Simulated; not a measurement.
## Epitaxial strain in AlRu: moduli and critical thickness

The calculation used an electronic-structure code, DFT r2SCAN, scalar-relativistic, plane waves, PAW. Run with 500 eV cutoff, 18×18×18 k-mesh, Gaussian smearing of 0.10 eV, no spin polarisation.

The relaxed crystal:

```xyz
2
Lattice="2.9825 0.0000 0.0000 0.0000 2.9825 0.0000 0.0000 0.0000 2.9825" Properties=species:S:1:pos:R:3 pbc="T T T"
Al    0.0000    0.0000    0.0000
Ru    1.4912    1.4912    1.4912
```

The a-b plane is strained alike in both directions, as on a substrate, while c and the atoms relax within the symmetry that the strain leaves. Stress is positive in compression; energies are free energies at the smearing used, per atom. In a metal the modulus and the response of c depend on the k mesh and the smearing, and in simple metals such as Al they can be off by tens of per cent.

```
strain (%) c (Å)  σ in plane (GPa)  ΔE (meV/atom)
      -4.5  3.1212             18.57          66.42
      -3.0  3.0701             11.91          28.70
      -1.5  3.0236              5.72           6.95
      +0.0  2.9825             -0.09           0.00
      +1.5  2.9432             -5.24           6.71
      +3.0  2.9079             -9.97          25.70
      +4.5  2.8778            -14.45          56.29
```

Problem. Get the biaxial modulus twice, from the stresses and from the energies of the innermost pair.

Solution. From stress: M = −Δσ/Δε = (5.72 − (-5.24)) / 0.030 = 365 GPa. Two in-plane directions each store σε/2, so the energy density is Mε²: M = (mean ΔE)/(V ε²) = 6.83 meV / (13.265 Å³ × 0.015²) × 0.16022 GPa Å³/meV = 367 GPa. The two agree.

Problem. How well does Mε², with M from the stresses, predict the outermost points?

Solution. 61.3 meV predicted against 66.4 computed at -4.5 %; 61.3 meV predicted against 56.3 computed at +4.5 %. Compression costs more than stretching, the usual sign of bonds that stiffen as they shorten.

Problem. How does c respond, and up to what thickness can a film with 1 % or 2 % misfit stay coherent on a thick substrate?

Solution. c answers with ε_c = −0.90 ε. In an isotropic solid that ratio is 2ν/(1 − ν), so ν = r/(2 + r) = 0.31. A film of thickness h stores Mε²h per area, 36.5 mJ/m² per nm at 1 %. The Matthews–Blakeslee balance for pure edge misfit dislocations, h = b/(8πf(1 + ν)) × (ln(h/b) + 1), with b taken as the in-plane vector a = 2.98 Å, solved by iteration, gives 3.0 nm at f = 1 % and 1.0 nm at 2 %. This is an isotropic estimate in which the moduli cancel; the real Burgers vector, glide system, anisotropy and slow kinetics can shift it by a factor of a few, mostly upward.

Cost: 7 runs of about 12 core-minutes in all, on Arm Neoverse V1 (shared hosts).